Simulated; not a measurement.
# HgF2 with Rb replacing Hg: a ladder of calculations

Cell of run 1: a supercell of HgF2 (fluorite type, Fm-3m) built from a structure deposited in the COD, with all atoms left at the host's positions.

Space group Fm-3m (No. 225); a = 11.0800 Å.

| site | Wyckoff | site symmetry | x | y | z |
| --- | --- | --- | --- | --- | --- |
| Rb | 4a | m-3m | 0.0000 | 0.0000 | 0.0000 |
| Hg2 | 24d | m.mm | 0.2500 | 0.2500 | 0.0000 |
| Hg8 | 4b | m-3m | 0.5000 | 0.5000 | 0.5000 |
| F9 | 32f | .3m | 0.1250 | 0.1250 | 0.1250 |
| F12 | 32f | .3m | 0.6250 | 0.3750 | 0.3750 |

One atom of each set is listed; the run and its k-mesh use a cell of 24 atoms with edges of 7.83, 7.83, 7.83 Å.

Relaxed positions (PBE, cell held):

Rb (0.0000, 0.0000, 0.0000)
Hg2 (0.2500, 0.2500, 0.0000)
Hg8 (0.5000, 0.5000, 0.5000)
F9 (0.1351, 0.1351, 0.1351)
F12 (0.6226, 0.3774, 0.3774)

All runs are DFT with the program (plane waves and PAW, scalar-relativistic unless spin–orbit coupling is named, Γ-centred meshes, Fermi–Dirac smearing where given) in this cell, at cell charge -1.

Run 1: PBE, atoms at the host's positions; 420 eV, 3×3×3 k-points, smearing 0.01 eV.
Run 2: PBE, atoms relaxed; 420 eV, 3×3×3 k-points, smearing 0.01 eV.
Run 3: r2SCAN, at the relaxed atoms; 500 eV, 3×3×3 k-points, smearing 0.01 eV.

Problem. What does each run give, and what moves the gradients most?

Solution. 

```
run  Hg2 V_zz (η)   F9 V_zz (η)  F12 V_zz (η)
  1   1.86 (0.54)  -5.93 (0.00)   0.40 (0.00)
  2  -3.94 (0.81)  -7.18 (0.00)   0.28 (0.00)
  3  -4.53 (0.89)  -6.87 (0.00)   0.18 (0.00)
```

V_zz in 10²¹ V/m²; 3 of the 5 sets of like atoms are followed. Against run 1, the gradient tensors on these sites move by at most 3.51 in run 2 (Hg2), 4.10 in run 3 (Hg2). Taken one at a time, the positions of the atoms (as given or relaxed) move the tensors on these sites by up to 3.51 (largest principal value of the change, on Hg2), the functional (r2SCAN with its higher cutoff) by 0.71 (Hg2). On some sites the largest principal value moves to another axis from run to run, and the sign of V_zz can flip with it. The defect's own atom has next to no gradient in any run.

The defect repeats with the cell of 24 atoms, so it feels its images: sites between two images don't show the values beside a lone defect, and zeros or small values of η there can come from the images' arrangement. A uniform background compensates the cell's charge. Leaving out spin–orbit coupling shifts gradients on Hg by a few per cent, and by more where contributions nearly cancel. The relaxation keeps the site symmetry m-3m of the start, so the impurity can't leave its site; a start off the site could end lower. In run 1 the atoms aren't at the calculated equilibrium (largest force 1.6 eV/Å).

Cost: 3 timed runs behind this (inputs of 24 atoms) needed 11 to 25 s of wall time each, on one thread of Intel Xeon 6975P-C (Granite Rapids). Launch command: `dft run input.yaml --threads 1 --pin off --max-ram 3072MiB --backend cpu --events-out ev --progress --plain --runs-dir out`. The machines were shared, and the program was a development build.
